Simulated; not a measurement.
**TaCuN2: the effect of functional**

The system is TaCuN2.

```
Ta Cu N
1.0
     1.53599    0.88680    5.69401
    -1.53599    0.88680    5.69401
     0.00000   -1.77361    5.69401
Ta Cu N
1 1 2
Direct
  0.50000 0.50000 0.50000
  0.00000 0.00000 0.00000
  0.88100 0.88100 0.88100
  0.11900 0.11900 0.11900
```

The cell isn't the ideal one: volume scaled by 0.94.

Alike in all runs:

| Quantity | Value |
| --- | --- |
| Program | unnamed code |
| Task | single point |
| Potentials or basis | built-in PAW |
| k mesh | 10 × 10 × 10 |
| Occupations | fermi-dirac, width 0.05 eV |
| Spin | no spin polarisation |

**Question.** One run gave: gap on the mesh 0.93 eV; pressure 36.6 GPa; largest force 7.83 eV/Å. Which functional did it use?
A. LDA
B. r2SCAN
C. PBEsol

**Answer.** C.

```csv
functional,cutoff,gap on the mesh (eV),pressure (GPa),largest force (eV/Å)
LDA,420 eV (not typed: the program's choice for these potentials),0.92,30.9,7.73
PBEsol,420 eV (not typed: the program's choice for these potentials),0.93,36.6,7.83
r2SCAN,500 eV (not typed: the program's choice for these potentials),1.32,40.7,8.17
```

Caveats: spin-orbit coupling is left out, which moves the levels of the heavy elements; the PAW data sets come from PBE, with cores solved anew for the run's functional, which leaves a small shift of forces and pressure; forces of over 1 eV/Å show positions far from the minimum, so gaps and moduli don't describe the material at rest.

A k mesh can miss the band edges.

Wall-clock times with 4 atoms in the input: LDA single point, 6.5 s on 2 threads of Arm Neoverse N1; PBEsol single point, 8 s on 2 threads of Arm Neoverse N1; r2SCAN single point, 10 s on 2 threads of Intel Xeon at 2.7 GHz. Launch command: `dft run input.yaml --threads 2 --pin off --max-ram 5632MiB --backend cpu --events-out ev --progress --plain --runs-dir out`. Each time covers all that its run computed. The hosts were shared with other jobs. The program was a development build.
